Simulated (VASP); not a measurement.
## NbRh: equation of state with PBE

NbRh:

```
CELL_PARAMETERS angstrom
2.84200 0.00000 0.00000
0.00000 2.84200 0.00000
0.00000 0.00000 3.80900
ATOMIC_POSITIONS crystal
Rh 0.50000 0.50000 0.50000
Nb 0.00000 0.00000 0.00000
```

```
Program             : VASP 6.6.1
Task                : equation of state
Functional          : PBE
Potentials or basis : VASP PAW PBE potentials, release 64 (Rh_pv, Nb_sv)
Cutoff              : 520 eV
k mesh              : 9 × 9 × 7
Occupations         : fermi-dirac, width 0.05 eV
Spin                : no spin polarisation
```

The equilibrium volume is 15.86 Å³/atom. The bulk modulus at fixed shape and positions is 221 GPa. The pressure derivative of the bulk modulus is 4.4.

Energy against volume, from the lowest point:
```tsv
volume (Å³/atom)	energy (meV/atom)
14.460	99.36
14.767	57.76
15.075	28.19
15.383	9.40
15.690	0.34
15.998	0.00
16.306	7.52
```

All runs of the series together: 3.6 min on 1 thread of Intel(R) Xeon(R) Platinum 8488C (Sapphire Rapids), with other jobs on the host.

Caveat: the cell was scaled at fixed shape and fractional positions, which overstates the stiffness of a crystal with free parameters, most of all of layers and chains.
